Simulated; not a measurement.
WO3:

```xyz
12
Lattice="7.2980 0.0000 0.0000 -3.6490 6.3203 0.0000 0.0000 0.0000 3.8990" Properties=species:S:1:pos:R:3 pbc="T T T"
W    -1.8245    3.1601    0.0000
W     1.8245    3.1601    0.0000
W     3.6490    0.0000    0.0000
O     2.3208    1.3399    0.0000
O    -1.3282    4.9804    0.0000
O     3.6490    3.6405    0.0000
O     1.3282    4.9804    0.0000
O     4.9772    1.3399    0.0000
O     0.0000    2.6798    0.0000
O    -1.8245    3.1601    1.9495
O     1.8245    3.1601    1.9495
O     3.6490    0.0000    1.9495
```

```yaml
Program: an electronic-structure code
Task: relaxation of cell and atoms
Functional: revPBE
Potentials_or_basis: built-in PAW
Cutoff: "420 eV (not typed: the program's choice for these potentials)"
k_mesh: 4 × 4 × 7
Occupations: fermi-dirac, width 0.05 eV
Spin: no spin polarisation
```

At the start: volume 14.99 Å³/atom.

Problem. How do energy, volume and symmetry change on relaxing?

Solution. It ends after 6 steps and the volume is 15.46 Å³/atom (+3.1 %); space group P6/mmm (No. 191, to 0.05 Å).

Step by step:
| step | energy change (eV) | largest force (eV/Å) | volume (Å³) |
| --- | --- | --- | --- |
| 1 | 0.0000 | 0.1780 | 179.84 |
| 2 | -0.3052 | 0.0981 | 185.88 |
| 3 | -0.3122 | 0.0025 | 185.24 |
| 4 | -0.3387 | 0.0028 | 185.24 |
| 5 | -0.3383 | 0.0014 | 185.46 |
| 6 | -0.3389 | 0.0014 | 185.46 |

Final structure:
```
W O
1.0
     7.46817    0.00000    0.00000
    -3.73408    6.46762    0.00000
     0.00000    0.00000    3.83965
W O
3 9
Direct
  0.00000 0.50000 0.00000
  0.50000 0.50000 0.00000
  0.50000 0.00000 0.00000
  0.42897 0.21449 0.00000
  0.21449 0.78551 0.00000
  0.78551 0.57103 0.00000
  0.57103 0.78551 0.00000
  0.78551 0.21449 0.00000
  0.21449 0.42897 0.00000
  0.00000 0.50000 0.50000
  0.50000 0.50000 0.50000
  0.50000 0.00000 0.50000
```

Caveat: the plane-wave basis is chosen anew once the cell has moved, so the energies of steps on either side of that aren't comparable; the pressure holds a Pulay correction of +0.5 GPa for the finite cutoff; the PAW data sets come from PBE, with cores solved anew for the run's functional, which leaves a small shift of forces and pressure.

Cost: a run of the revPBE cell relaxation behind this (12 atoms in its input) needed 27 s on 4 threads of Intel Xeon Platinum 8175M (Skylake/Cascade Lake), with a peak memory of 0.68 GiB. Launch command: `dft run input.yaml --threads 4 --pin off --max-ram 11264MiB --backend cpu --events-out ev --progress --plain --runs-dir out`. The host was shared, so the time is rough. The program was a development build.
